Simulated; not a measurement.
KFeS2: settings compared

input.yaml:

```yaml
crystal:
  lattice:
    - [3.5160585, 5.60378078, 0.0]
    - [3.5160585, -5.60378078, 0.0]
    - [2.13244846, 0.0, -4.95148889]
  atoms:
    - { symbol: Fe, position: [0.999, 0.001, 0.75] }
    - { symbol: Fe, position: [0.001, 0.999, 0.25] }
    - { symbol: K, position: [0.35, 0.65, 0.75] }
    - { symbol: K, position: [0.65, 0.35, 0.25] }
    - { symbol: S, position: [0.313, 0.083, 0.878] }
    - { symbol: S, position: [0.917, 0.687, 0.622] }
    - { symbol: S, position: [0.687, 0.917, 0.122] }
    - { symbol: S, position: [0.083, 0.313, 0.378] }
  symmetry: { tolerance: 0.0003 }
kpoints:
  mp_grid: { grid: [3, 3, 4], shift: [0, 0, 0] }
magnetization:
  spin_polarized: false
scf:
  occupations: { method: methfessel_paxton, width: 0.1584 }
hamiltonian:
  pseudopotentials: { kind: paw }
  xc: r2scan
basis:
  ecutwfc: 500
output:
  forces: true
  stress: true
  eigenvalues: true
  write_density: true
  write_potential: true
  elf: true
  volumetric_format: npy
```

Launch command:

```bash
dft run input.yaml --threads 1 --pin off --max-ram 2560MiB --backend cpu --events-out ev --progress --plain --runs-dir out
```

Origin of the cell: a database entry, scaled a little.

Output of this run (shortened):

```
SCF iter   1: F=—  HF=-15684.657550 eV  Δρ=6.27e-3  dr2=2.98e-2  dr2_τ=7.28e-2
SCF iter   2: F=—  HF=-15684.802393 eV  S|Δr|=    0.00e0  Δρ=9.66e-3  dr2=1.25e-1  dr2_τ=1.56e-3  defer=19
SCF iter   3: F=—  HF=-15684.789908 eV  S|Δr|=    0.00e0  Δρ=3.15e-3  dr2=2.52e-2  dr2_τ=3.35e-4  defer=19
SCF iter   4: F=—  HF=-15684.791598 eV  S|Δr|=    0.00e0  Δρ=4.54e-3  dr2=2.38e-2  dr2_τ=4.66e-4  defer=19
SCF iter   5: F=—  HF=-15684.788710 eV  S|Δr|=    0.00e0  Δρ=1.44e-3  dr2=4.65e-3  dr2_τ=4.25e-5  defer=19
SCF iter   6: F=—  HF=-15684.788388 eV  S|Δr|=    0.00e0  Δρ=3.77e-4  dr2=1.73e-4  dr2_τ=6.27e-6  defer=19
SCF iter   7: F=—  HF=-15684.788396 eV  S|Δr|=    0.00e0  Δρ=1.71e-4  dr2=3.44e-5  dr2_τ=7.10e-7  defer=19
SCF iter   8: F=—  HF=-15684.788300 eV  S|Δr|=    0.00e0  Δρ=7.44e-5  dr2=4.77e-6  dr2_τ=1.39e-7  defer=19
SCF iter   9: F=—  HF=-15684.788300 eV  S|Δr|=    0.00e0  Δρ=2.85e-5  dr2=1.54e-6  dr2_τ=3.82e-8  defer=19
SCF iter  10: F=-15684.788300 eV  HF=-15684.788300 eV  S|Δr|=    0.00e0  Δρ=9.82e-6  dr2=9.91e-8  dr2_τ=2.12e-9
SCF 1 converged in 10 iterations: F = -15684.788300 eV  dr2 = 9.91e-8
SCF converged after 10 iterations
Stability not checked: this state was not tested for a lower state beside it, because cold or Methfessel-Paxton smearing, or corrected tetrahedra, fill the levels in a way that the test cannot read (fill_not_monotonic; […]
Free energy (F): -15684.788300 eV
Harris-Foulkes:  -15684.788300 eV  (|F-HF|=4.18e-8)
Internal energy: -15684.788419 eV  (E = F + TS)
E sigma→0 (E₀):  -15684.788330 eV
Entropy (-TS):   0.000119 eV (0.015 meV/atom)
Fermi energy:    5.361836 eV
--- Per-component energies (eV) ---
  E_band       = -1110.225533
  E_kinetic    = 1627.445948
  E_local      = -9951.835992  (includes V_loc(G=0)·N_el)
  E_nonlocal   = 578.758911
  E_hartree    = 4178.952056
  E_xc         = -856.416438
  E_vxc        = -1080.511799  (∫ρ·V_xc dr)
  E_paw        = -6766.229428  (= ΣΔE_a)
  E_vpaw       = -706.504538  (= ΣTr[D̂ρ^β])
  E_aug_tail   = 0.000527  (compensation charges beyond the density's cutoff)
  E_vtau       = 64.547000  (kinetic-family band-sum trace: ∫τ·v_τ [+ j·A + Jᵃ·Aᵃ] dr)
  E_ewald      = -4494.053617
  E_core_change = -1.410387  (= ΣΔE_core)
  E_smearing   = 0.000119  (= −TS)
  Σ components = -15684.788300   (vs F -15684.788300, Δ=0.00e0)
--- Forces (eV/Å), atoms counted from 1 ---
[… 3 lines left out …]
  atom   4  K      0.000000    -0.252182    -0.000000
  atom   5  S     -1.088103    -1.704436    -1.045974
  atom   6  S      1.088103    -1.704436     1.045974
  atom   7  S      1.088103     1.704436     1.045974
  atom   8  S     -1.088103     1.704436    -1.045974
  max |Σ_I F_I| component: 2.22e-16 eV/Å
--- Stress (GPa, compression-positive) ---
       -5.812309      -0.000000      -0.326865
       -0.000000      -6.718755      -0.000000
       -0.326844      -0.000000      -9.205179
  P = ⅓ Tr σ = -7.2454 GPa (-72.454 kbar)
```

The same input was run again with these changes:

1. `hamiltonian.xc` r2scan → revpbe; `scf.mixing.preconditioner` default → ldos
2. `accuracy` default → high
3. `hamiltonian.dispersion` default → d4; `hamiltonian.xc` r2scan → pbesol; `hamiltonian.pseudopotentials` { kind: paw } → { kind: paw, source: jth }
4. `magnetization` { spin_polarized: false } → default; `crystal.atoms[0].spin` default → 2.0; `scf.max_iter` default → 80; typed moments: Fe1 2

| run | end | SCF iterations | P (GPa) | max force component (eV/Å) | moment (μB) | ΔE(σ→0) (meV/atom) |
| --- | --- | --- | --- | --- | --- | --- |
| base | converged | 10 | -7.25 | 1.704 | – | 0 |
| 1 | converged | 10 | -4.14 | 1.441 | – | – |
| 2 | converged | 14 | -7.25 | 1.704 | – | 0.00 |
| 3 | input refused | 0 | – | – | – | – |
| 4 | input refused | 0 | – | – | – | – |

Energies are compared only where functional, datasets, charge and starting cell are the same.

Caveats of the base run: no spin polarisation, so a magnetic state may lie lower; the k mesh is coarse if the cell is a metal; wide smearing.

Run 1: forces of this functional can be a tenth off on datasets made under PBE.

The base run ran for 38 s of wall time on 1 CPU thread(s) of a shared host, from the program's own first density.
